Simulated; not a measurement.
Runs of the program on TiAu. It takes space group Pmma (No. 51, orthorhombic). The conventional cell has a = 4.615 Å, b = 2.955 Å, c = 4.948 Å, α = 90.00°, β = 90.00°, γ = 90.00°. Au (site symmetry mm2) is surrounded by 8 Ti at 2.83 to 2.90 Å and 4 Au at 2.89 to 2.96 Å. Around Ti (site symmetry mm2) lie 8 Au at 2.83 to 2.90 Å and 4 Ti at 2.91 to 2.96 Å. The cell is a database's computed one.

```tsv
task	level	cutoff (eV)	points for each segment of the path	gap on the mesh (eV)	largest force (eV/Å)
band structure	HSEsol	420	4	none	0.61
single point	PBE0	420	-	none	0.62
band structure	HSE03	420	4	none	0.52
single point	B3LYP	420	-	none	(a)
single point	PBEsol0	420	-	none	(b)
band structure	HSE06	420	4	none	0.59
single point	r2SCAN50	500	-	none	0.91
```

Alike in all rows: potentials or basis built-in PAW; no spin polarisation; cell as given; k mesh 3 × 5 × 3; smearing fermi-dirac 0.05 eV; the mesh is coarse, so values aren't converged.

Question: Fill in the values left out.

Answer: (a) 0.50; (b) 0.66.

Caveats: all runs use coarse meshes; the PAW data sets come from PBE, with cores solved anew for the run's functional, which leaves a small shift of forces and pressure; the potentials were made for another functional, which shifts forces and pressure (some runs).

A k mesh can miss the band edges, and the runs leave out spin-orbit coupling on Au.

A gap of «none» marks a metal or a gap under the smearing width.

Not every run made on this cell is shown here.

Wall-clock times with 4 atoms in the input: B3LYP single point, 38 s; r2SCAN50 single point, 44 s; PBEsol0 single point, 68 s; PBE0 single point, 72 s; HSE06 band structure, 3.5 min; HSEsol band structure, 4.2 min; HSE03 band structure, 4.2 min. They ran on 2 threads of various AMD EPYC and Arm Neoverse processors. Each time covers all that its run computed. The hosts were shared, and the program was a development build.
